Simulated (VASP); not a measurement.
# SnP (I4mm) in VASP: notebook

Runs on SnP. Level: PBE. Tasks: single point.

Program: VASP 6.6.1. These are calculated values, not measurements. Logs are shortened: lines on timing, memory, paths and dates and some standing lists are left out, and cuts for length are marked.

### 1 The crystal as given

Symmetry: I4mm, No. 107, tetragonal system. Conventional cell: a = 3.841 Å, b = 3.841 Å, c = 6.070 Å, α = 90.00°, β = 90.00°, γ = 90.00°. Sn (site symmetry 4mm) has 5 P at 2.61 to 2.75 Å as nearest neighbours. Around P (site symmetry 4mm) lie 5 Sn at 2.61 to 2.75 Å.

The cell comes from a database or a generator and needn't be the stable form of this composition.

### 2 Single point, PBE

INCAR reads:

```
PREC     = Accurate       # precision mode
ENCUT    = 520            # plane-wave cutoff, eV
EDIFF    = 1E-6           # SCF threshold, eV
ISMEAR   = -1             # smearing method
SIGMA    = 0.03           # smearing width, eV
LREAL    = F              # projectors in reciprocal space
LASPH    = T              # aspherical terms in the spheres
NELM     = 60             # most SCF steps
ALGO     = Normal         # electronic algorithm
ISIF     = 2              # what is computed and relaxed
LWAVE    = F              # write WAVECAR
LCHARG   = F              # write CHGCAR
GGA      = PE             # functional
NBANDS   = 16             # bands
```

KPOINTS reads:

```
Automatic mesh
0
Gamma
  5 5 5
```

POSCAR reads:

```
SnP
1.0
   -1.9203422812      1.9203422812      3.0350411077
    1.9203422812     -1.9203422812      3.0350411077
    1.9203422812      1.9203422812     -3.0350411077
Sn P
1 1
Direct
    0.0006089000      0.0006089000      0.0000000000
    0.5713921000      0.5713921000      0.0000000000
```

Potentials or basis: VASP PAW PBE potentials, release 64 (Sn_d, P).

Started as:

```sh
$ cat potpaw_PBE.64/Sn_d/POTCAR potpaw_PBE.64/P/POTCAR > POTCAR
$ mpirun -np 1 vasp_std > vasp.out
```

OUTCAR:

```text
PREC = Accurate
   ENCUT = 520
   EDIFF = 1E-6
   ISMEAR = -1
   LREAL = F
   LASPH = T
   NELM = 60
   ISIF = 2
   GGA = PE

 ion  position               nearest neighbor table
   1  0.001  0.001  0.000-   2 2.61   2 2.75   2 2.75   2 2.75   2 2.75
   2  0.571  0.571  0.000-   1 2.61   1 2.75   1 2.75   1 2.75   1 2.75

  LATTYP: Found a body centered tetragonal cell.
 ALAT       =     3.8406845624
 C/A-ratio  =     1.5804688244

  Lattice vectors:

 A1 = (  -1.9203422812,   1.9203422812,   3.0350411077)
 A2 = (   1.9203422812,  -1.9203422812,   3.0350411077)
 A3 = (   1.9203422812,   1.9203422812,  -3.0350411077)

Analysis of symmetry for initial positions (statically):
=====================================================================
 Subroutine PRICEL returns:
 Original cell was already a primitive cell.

 Routine SETGRP: Setting up the symmetry group for a
 body centered tetragonal supercell.

 Subroutine GETGRP returns: Found  8 space group operations
 (whereof  8 operations were pure point group operations)
 out of a pool of 16 trial point group operations.

The static configuration has the point symmetry C_4v.

Analysis of symmetry for dynamics (positions and initial velocities):
=====================================================================
 Subroutine PRICEL returns:
 Original cell was already a primitive cell.

 Routine SETGRP: Setting up the symmetry group for a
 body centered tetragonal supercell.

 Subroutine GETGRP returns: Found  8 space group operations
 (whereof  8 operations were pure point group operations)
 out of a pool of 16 trial point group operations.

The dynamic configuration has the point symmetry C_4v.

 Subroutine INISYM returns: Found  8 space group operations
 (whereof  8 operations are pure point group operations),
 and found     1 'primitive' translations

----------------------------------------------------------------------------------------

                                     Primitive cell

  volume of cell :      44.7695

  direct lattice vectors                    reciprocal lattice vectors
    -1.920342281  1.920342281  3.035041108     0.000000000  0.260370250  0.164742414
     1.920342281 -1.920342281  3.035041108     0.260370250  0.000000000  0.164742414
     1.920342281  1.920342281 -3.035041108     0.260370250  0.260370250  0.000000000

  length of vectors
     4.072702233  4.072702233  4.072702233     0.308111555  0.308111555  0.368219139

  position of ions in fractional coordinates (direct lattice)
     0.000608900  0.000608900  0.000000000
     0.571392100  0.571392100  0.000000000

  ion indices of the primitive-cell ions
   primitive index   ion index
                 1           1
                 2           2

----------------------------------------------------------------------------------------

 KPOINTS: Automatic mesh

Automatic generation of k-mesh.
 Grid dimensions read from file:
 generate k-points for:    5    5    5

 Generating k-lattice:

  Cartesian coordinates                     Fractional coordinates (reciprocal lattice)
     0.000000000  0.052074050  0.032948483     0.200000000  0.000000000  0.000000000
     0.052074050  0.000000000  0.032948483     0.000000000  0.200000000  0.000000000
     0.052074050  0.052074050  0.000000000     0.000000000  0.000000000  0.200000000

  Length of vectors
     0.061622311  0.061622311  0.073643828

  Shift w.r.t. Gamma in fractional coordinates (k-lattice)
     0.000000000  0.000000000  0.000000000

 Subroutine IBZKPT returns following result:
 ===========================================

 Found     18 irreducible k-points:

 Following reciprocal coordinates:
            Coordinates               Weight
  0.000000  0.000000  0.000000      1.000000
  0.200000 -0.000000  0.000000      8.000000
  0.400000  0.000000 -0.000000      8.000000
  0.200000  0.200000  0.000000      8.000000
  0.400000  0.200000  0.000000     16.000000
 -0.400000  0.200000  0.000000     16.000000
[... 10 lines left out ...]
 -0.400000  0.400000  0.400000      4.000000
 -0.400000 -0.400000  0.400000      2.000000
   k-points           NKPTS =     18   k-points in BZ     NKDIM =     18   number of bands    NBANDS=     16
   number of dos      NEDOS =    301   number of ions     NIONS =      2
   total plane-waves  NPLWV =  27000
   dimension x,y,z NGX =    30 NGY =   30 NGZ =   30
   dimension x,y,z NGXF=    60 NGYF=   60 NGZF=   60
   ions per type =               1   1
   NGX,Y,Z   is equivalent  to a cutoff of  12.25, 12.25, 12.25 a.u.
   NGXF,Y,Z  is equivalent  to a cutoff of  24.49, 24.49, 24.49 a.u.
 SYSTEM =  unknown system
   PREC   = accura    normal or accurate (medium, high low for compatibility)
   ISTART =      0    job   : 0-new  1-cont  2-samecut
   ICHARG =      2    charge: 1-file 2-atom 10-const
   ISPIN  =      1    spin polarized calculation?
   LNONCOLLINEAR =      F non collinear calculations
   LSORBIT =      F    spin-orbit coupling
   LASPH  =      T    aspherical Exc in radial PAW
   ENCUT  =  520.0 eV  38.22 Ry    6.18 a.u.   7.57  7.57  7.57*2*pi/ulx,y,z
   NELM   =     60;   NELMIN=  2; NELMDL= -5     # of ELM steps
   EDIFF  = 0.1E-05   stopping-criterion for ELM
   LREAL  =      F    real-space projection
   EDIFFG = 0.1E-04   stopping-criterion for IOM
   NSW    =      0    number of steps for IOM
   IBRION =     -1    ionic relax: 0-MD 1-quasi-New 2-CG
   NFREE  =      0    steps in history (QN), initial steepest desc. (CG)
   ISIF   =      2    stress and relaxation
   ISYM   =      2    0-nonsym 1-usesym 2-fastsym
   POTIM  = 0.5000    time-step for ionic-motion
   TEBEG  =    0.0;   TEEND  =   0.0 temperature during run
   PSTRESS=    0.0 pullay stress
   NELECT =      19.0000    total number of electrons
   NUPDOWN=      -1.0000    fix difference up-down
   EMIN   =  10.00;   EMAX   =-10.00  energy-range for DOS
   EFERMI =   0.00;   METHOD = LEGACY
   ISMEAR =    -1;   SIGMA  =   0.03  broadening in eV -4-tet -1-fermi 0-gaus
   EFERMI_NEDOS =   21; number of points for ismear=-14 and -15
   IALGO  =     38    algorithm
   IMIX   =      4    mixing-type and parameters
     AMIX     =   0.40;   BMIX     =  1.00
     AMIX_MAG =   1.60;   BMIX_MAG =  1.00
  volume/ion in A,a.u.               =      22.38       151.06
  Fermi-wavevector in a.u.,A,eV,Ry     =   1.230265  2.324864 20.593132  1.513553
  Thomas-Fermi vector in A             =   2.365120
   LORBIT       =      0    0 simple, 1 ext, 2 COOP (PROOUT), +10 PAW based schemes
   GGA     = PE    functional components
   LHFCALC =     F    Hartree Fock is set to
   AEXX    =    0.0000 exact exchange contribution
   IVDW    =     0    specifies the selected vdW correction
   LEPSILON=     F    determine dielectric tensor
   LRPA    =     F    only Hartree local field effects (RPA)
 non-spin polarized calculation
  energy-cutoff  :      520.00
  volume of cell :       44.77
 maximum number of plane-waves:      1221
 NGX is ok and might be reduce to    30
   NGX = 15   NGY = 15   NGZ = 15

 number of electron      19.0000006 magnetization

 Free energy of the ion-electron system (eV)
  ---------------------------------------------------
  ext. energy  EPLUGINS =         0.00000000
  ---------------------------------------------------
  free energy    TOTEN  =        -9.21851675 eV

  energy without entropy =       -9.21367338  energy(sigma->0) =       -9.21609507

 E-fermi :   7.1610     XC(G=0): -10.2593

 val. band max:        7.0898585683   @ k =   0.4000   0.2000   0.0000
 cond. band min:       7.1779511244   @ k =  -0.2000  -0.4000   0.2000
 fundamental gap:      0.0880925561
 Fermi energy:         7.1609705927

 k-point     1 :       0.0000    0.0000    0.0000
  band No.  band energies     occupation
      1     -13.9649      2.00000
      2     -13.9562      2.00000
      3     -13.9431      2.00000
      4     -13.9337      2.00000
      5     -13.9337      2.00000
      6      -5.4346      2.00000
[... 8 lines left out ...]
     15      15.2656      0.00000
     16      15.7491      0.00000

 k-point     2 :       0.2000   -0.0000    0.0000
  band No.  band energies     occupation
      1     -13.9667      2.00000
      2     -13.9497      2.00000
      3     -13.9451      2.00000
      4     -13.9319      2.00000
      5     -13.9268      2.00000
      6      -4.9408      2.00000
[... 8 lines left out ...]
     15      14.7210      0.00000
     16      14.7565      0.00000

 k-point     3 :       0.4000    0.0000   -0.0000
  band No.  band energies     occupation
      1     -13.9726      2.00000
      2     -13.9609      2.00000
      3     -13.9379      2.00000
      4     -13.9155      2.00000
      5     -13.9152      2.00000
      6      -3.6361      2.00000
[... 8 lines left out ...]
     15      16.6457      0.00000
     16      17.2139      0.00000

 k-point     4 :       0.2000    0.2000    0.0000
  band No.  band energies     occupation
      1     -13.9675      2.00000
      2     -13.9564      2.00000
      3     -13.9390      2.00000
      4     -13.9265      2.00000
      5     -13.9201      2.00000
      6      -4.2050      2.00000
[... 8 lines left out ...]
     15      16.8922      0.00000
     16      17.5155      0.00000
[... 210 lines left out ...]
 k-point    16 :      -0.2000   -0.2000    0.2000
  band No.  band energies     occupation
      1     -13.9760      2.00000
      2     -13.9599      2.00000
      3     -13.9397      2.00000
      4     -13.9230      2.00000
      5     -13.9230      2.00000
      6      -4.8868      2.00000
[... 8 lines left out ...]
     15      16.9546      0.00000
     16      16.9607      0.00000

 k-point    17 :      -0.4000    0.4000    0.4000
  band No.  band energies     occupation
      1     -13.9915      2.00000
      2     -13.9534      2.00000
      3     -13.9416      2.00000
      4     -13.9103      2.00000
      5     -13.9049      2.00000
      6      -2.8865      2.00000
[... 8 lines left out ...]
     15      18.4093      0.00000
     16      18.4192      0.00000

 k-point    18 :      -0.4000   -0.4000    0.4000
  band No.  band energies     occupation
      1     -13.9964      2.00000
      2     -13.9660      2.00000
      3     -13.9342      2.00000
      4     -13.9054      2.00000
      5     -13.9054      2.00000
      6      -3.5179      2.00000
[... 8 lines left out ...]
     15      17.9760      0.00000
     16      19.3166      0.00000

------------------------ aborting loop because EDIFF is reached ----------------------------------------

  FORCE on cell =-STRESS in cart. coord.  units (eV):
  Direction    XX          YY          ZZ          XY          YZ          ZX
  --------------------------------------------------------------------------------------
  -------------------------------------------------------------------------------------
  Total        0.2243820      0.2243820      0.3510160      0.0000000     -0.0000000      0.0000000
  in kB        8.0300219      8.0300219     12.5619090      0.0000000     -0.0000000      0.0000000
  external PRESSURE =       9.5406509 kB  Pullay stress =       0.0000000 kB

 VOLUME and BASIS-vectors are now :
 -----------------------------------------------------------------------------
  energy-cutoff  :      520.00
  volume of cell :       44.77
      direct lattice vectors                 reciprocal lattice vectors
    -1.920342281  1.920342281  3.035041108     0.000000000  0.260370250  0.164742414
     1.920342281 -1.920342281  3.035041108     0.260370250  0.000000000  0.164742414
     1.920342281  1.920342281 -3.035041108     0.260370250  0.260370250  0.000000000

 POSITION                                       TOTAL-FORCE (eV/Angst)
 -----------------------------------------------------------------------------------
      0.00000      0.00000      0.00370        -0.000000     -0.000000      0.042470
      0.00000      0.00000      3.46840         0.000000      0.000000     -0.042470
 -----------------------------------------------------------------------------------
    total drift:                                0.000000      0.000000     -0.000110

  FREE ENERGIE OF THE ION-ELECTRON SYSTEM (eV)
  ---------------------------------------------------
  free  energy   TOTEN  =        -9.2185167502 eV

  energy  without entropy=       -9.2136733799  energy(sigma->0) =       -9.21609507
```

It took 12 s on 1 thread of Intel Xeon Platinum 8488C (Sapphire Rapids), shared host; peak memory 0.16 GiB.

Results:

* Free energy: -9.2185 eV
* Pressure: 1.0 GPa
* Largest force: 0.042 eV/Å
* Band gap on the k mesh: none (metal or under the smearing width)

Forces on the atoms (eV/Å):
```
Sn   0.000  0.000  0.042
P    0.000  0.000 -0.042
```

Levels at points of the mesh, in eV from the Fermi level:
```tsv
k point	band 5	band 6	band 7	band 8	band 9	band 10	band 11	band 12	band 13	band 14
(0.00, 0.00, 0.00)	-21.09	-12.60	-1.52	-1.04	-1.04	-0.58	4.30	5.17	5.17	5.71
```

Caveat: the k mesh is coarse (spacing up to 0.46 Å⁻¹), so the values aren't converged.

### 3 Single point, PBE (volume scaled by 1.06)

INCAR reads:

```
PREC = Accurate
ENCUT = 520
EDIFF = 1E-6
ISMEAR = -1
SIGMA = 0.05
LREAL = False
LASPH = True
NELM = 60
ALGO = Fast
ISIF = 2
LWAVE = False
LCHARG = False
GGA = PE
NBANDS = 16
```

KPOINTS reads:

```
Automatic mesh
0
Gamma
  10 10 10
```

POSCAR reads:

```
SnP
1.0
   -1.9580056134      1.9580056134      3.0945668300
    1.9580056134     -1.9580056134      3.0945668300
    1.9580056134      1.9580056134     -3.0945668300
Sn P
1 1
Direct
    0.0006089000      0.0006089000      0.0000000000
    0.5713921000      0.5713921000      0.0000000000
```

Potentials or basis: VASP PAW PBE potentials, release 64 (Sn_d, P).

Started as:

```sh
$ cat potpaw_PBE.64/Sn_d/POTCAR potpaw_PBE.64/P/POTCAR > POTCAR
$ mpirun -np 1 vasp_std > vasp.out
```

It took 48 s on 1 thread of AMD EPYC 9R45 (Zen 5), shared host; peak memory 0.19 GiB.

It converged, with:

```yaml
Free_energy: -9.2479 eV
Pressure: -2.4 GPa
Largest_force: 0.028 eV/Å
Band_gap_on_the_k_mesh: none (metal or under the smearing width)
```

Forces in eV/Å, atoms in the order of the input:
```
Sn   0.000  0.000 -0.028
P    0.000  0.000  0.028
```

Stress tensor (GPa, compression positive):
```
-2.65  0.00  0.00
 0.00 -2.65  0.00
 0.00  0.00 -1.99
```

Levels at points of the mesh, in eV from the Fermi level:
```
           k point  band 8  band 9  band 10  band 11  band 12  band 13
(0.00, 0.00, 0.00)   -1.40   -1.40    -0.96     3.71     4.62     4.62
(0.50, 0.00, 0.00)   -1.84   -0.72     0.65     1.87     2.18     2.63
(0.50, 0.50, 0.00)   -5.53   -3.70    -2.62     2.05     5.92     8.13
(0.50, 0.50, 0.50)   -3.27   -2.91    -2.91     3.05     7.39     7.47
```

### 4 Single point, PBE (volume scaled by 0.98)

INCAR reads:

```
SYSTEM = SnP
ALGO = Normal ; EDIFF = 1E-6
ENCUT = 520 ; GGA = PE
ISIF = 2 ; ISMEAR = -1
LASPH = .TRUE. ; LCHARG = .FALSE.
LREAL = .FALSE. ; LWAVE = .FALSE.
NBANDS = 16 ; NELM = 80
PREC = Accurate ; SIGMA = 0.05
```

KPOINTS reads:

```
k-points
0
G
  10 10 10
  0 0 0
```

POSCAR reads:

```
SnP
1.0
   -1.9074536896      1.9074536896      3.0146710905
    1.9074536896     -1.9074536896      3.0146710905
    1.9074536896      1.9074536896     -3.0146710905
Sn P
1 1
Direct
    0.0006089000      0.0006089000      0.0000000000
    0.5713921000      0.5713921000      0.0000000000
```

Started as:

```sh
$ cat potpaw_PBE.64/Sn_d/POTCAR potpaw_PBE.64/P/POTCAR > POTCAR
$ mpirun -np 1 vasp_std > vasp.out
```

Run time: 37 s. Hardware: 1 thread of AMD EPYC 9R45 (Zen 5), shared host; peak memory 0.18 GiB.

The run converged. Its results:

```yaml
Free_energy: -9.2450 eV
Pressure: 3.0 GPa
Largest_force: 0.180 eV/Å
Band_gap_on_the_k_mesh: none (metal or under the smearing width)
```

Forces on the atoms (eV/Å):
```
Sn   0.000  0.000  0.180
P    0.000  0.000 -0.180
```

Stress tensor (GPa, compression positive):
```
3.19 0.00 0.00
0.00 3.19 0.00
0.00 0.00 2.61
```

Levels at points of the mesh, in eV from the Fermi level:
| k point | band 7 | band 8 | band 9 | band 10 | band 11 | band 12 | band 13 | band 14 |
| --- | --- | --- | --- | --- | --- | --- | --- | --- |
| (0.00, 0.00, 0.00) | -1.92 | -1.62 | -1.62 | -1.15 | 3.79 | 4.63 | 4.63 | 5.12 |
| (0.50, 0.00, 0.00) | -8.62 | -2.11 | -0.89 | 0.61 | 1.77 | 2.07 | 2.91 | 9.03 |
| (0.50, 0.50, 0.00) | -6.14 | -5.72 | -4.15 | -3.00 | 1.72 | 6.31 | 8.65 | 9.46 |
| (0.50, 0.50, 0.50) | -7.26 | -3.38 | -3.28 | -3.28 | 2.72 | 7.92 | 7.98 | 7.98 |

### 5 The runs side by side

| cell | k mesh | smearing | mesh quality | gap on the mesh (eV) | pressure (GPa) | largest force (eV/Å) |
| --- | --- | --- | --- | --- | --- | --- |
| as given | 5 × 5 × 5 | fermi-dirac 0.03 eV | coarse | none | 1.0 | 0.04 |
| volume scaled by 1.06 | 10 × 10 × 10 | fermi-dirac 0.05 eV | not flagged | none | -2.4 | 0.03 |
| volume scaled by 0.98 | 10 × 10 × 10 | fermi-dirac 0.05 eV | not flagged | none | 3.0 | 0.18 |

Alike in all rows: task single point; level PBE; potentials or basis VASP PAW PBE potentials, release 64 (Sn_d, P); no spin polarisation; cutoff (eV) 520.

Caveats: some runs use coarse meshes.

Total energies depend on the potentials used, so only differences within one code and one set of settings carry meaning.
